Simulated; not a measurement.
A plane-wave DFT run (scalar-relativistic PAW potentials unless the input names others): input and command.

```yaml
crystal:
  lattice:
    - [10.747172444, -9.981704768, -0.0206307847]
    - [10.747172444, 9.981704768, -0.0206307847]
    - [-0.1021641225, 0.0, 6.8527261868]
  atoms:
    - { symbol: Ta, position: [0.605719323, 0.394280677, 0.5] }
    - { symbol: Ta, position: [0.394280677, 0.605719323, 0.5] }
    - { symbol: Ta, position: [0.9385273044, 0.7271384355, 0.0241228983] }
    - { symbol: Ta, position: [0.7271384355, 0.9385273044, 0.0241228983] }
    - { symbol: Ta, position: [0.0614726956, 0.2728615645, 0.9758771017] }
    - { symbol: Ta, position: [0.2728615645, 0.0614726956, 0.9758771017] }
    - { symbol: Br, position: [0.8796827533, 0.8796827533, 0.8216539378] }
    - { symbol: Br, position: [0.1203172467, 0.1203172467, 0.1783460622] }
    - { symbol: Br, position: [0.0662568068, 0.7022742404, 0.8009074144] }
    - { symbol: Br, position: [0.7022742404, 0.0662568068, 0.8009074144] }
    - { symbol: Br, position: [0.9337431932, 0.2977257596, 0.1990925856] }
    - { symbol: Br, position: [0.2977257596, 0.9337431932, 0.1990925856] }
    - { symbol: Br, position: [0.0217781387, 0.8313500598, 0.2392828006] }
    - { symbol: Br, position: [0.8313500598, 0.0217781387, 0.2392828006] }
    - { symbol: Br, position: [0.9782218613, 0.1686499402, 0.7607171994] }
    - { symbol: Br, position: [0.1686499402, 0.9782218613, 0.7607171994] }
    - { symbol: Br, position: [0.9633054447, 0.5993305067, 0.247052547] }
    - { symbol: Br, position: [0.5993305067, 0.9633054447, 0.247052547] }
    - { symbol: Br, position: [0.0366945553, 0.4006694933, 0.752947453] }
    - { symbol: Br, position: [0.4006694933, 0.0366945553, 0.752947453] }
    - { symbol: Br, position: [0.7860816841, 0.7860816841, 0.2268872826] }
    - { symbol: Br, position: [0.2139183159, 0.2139183159, 0.7731127174] }
    - { symbol: Br, position: [0.6887407638, 0.4985803408, 0.2944557195] }
    - { symbol: Br, position: [0.4985803408, 0.6887407638, 0.2944557195] }
    - { symbol: Br, position: [0.3112592362, 0.5014196592, 0.7055442805] }
    - { symbol: Br, position: [0.5014196592, 0.3112592362, 0.7055442805] }
    - { symbol: Br, position: [0.8341192617, 0.6440606425, 0.8090708672] }
    - { symbol: Br, position: [0.6440606425, 0.8341192617, 0.8090708672] }
    - { symbol: Br, position: [0.1658807383, 0.3559393575, 0.1909291328] }
    - { symbol: Br, position: [0.3559393575, 0.1658807383, 0.1909291328] }
    - { symbol: Br, position: [0.6305326881, 0.2664193686, 0.2717756255] }
    - { symbol: Br, position: [0.2664193686, 0.6305326881, 0.2717756255] }
    - { symbol: Br, position: [0.3694673119, 0.7335806314, 0.7282243745] }
    - { symbol: Br, position: [0.7335806314, 0.3694673119, 0.7282243745] }
    - { symbol: Br, position: [0.4531274975, 0.4531274975, 0.29248428] }
    - { symbol: Br, position: [0.5468725025, 0.5468725025, 0.70751572] }
basis:
  ecutwfc: 420
kpoints:
  mp_grid: { grid: [2, 2, 4] }
hamiltonian:
  xc: pbe
scf:
  max_iter: 75
output:
  forces: true
  eigenvalues: true
  stress: true
```

```bash
dft run input.yaml --threads 4 --pin off --max-ram 10240MiB --backend cpu --events-out ev --progress --plain --runs-dir out
```

Problem. What will the program do with this input?

Solution. The program refuses it, because of no occupation method (scf.occupations: {"method": "gaussian", "width": 0.02} → not typed). With the sound run's settings it is accepted.

Abridged log:
```
Error: YAML parse error: `scf.occupations.method` is required: fixed only where the cell keeps a band gap throughout the run, explicit beside scf.occupations.values (under evaluate: without them), else a smearing such as fermi_dirac (scf.occupations.width is optional; its entry in the input reference gives the default)
```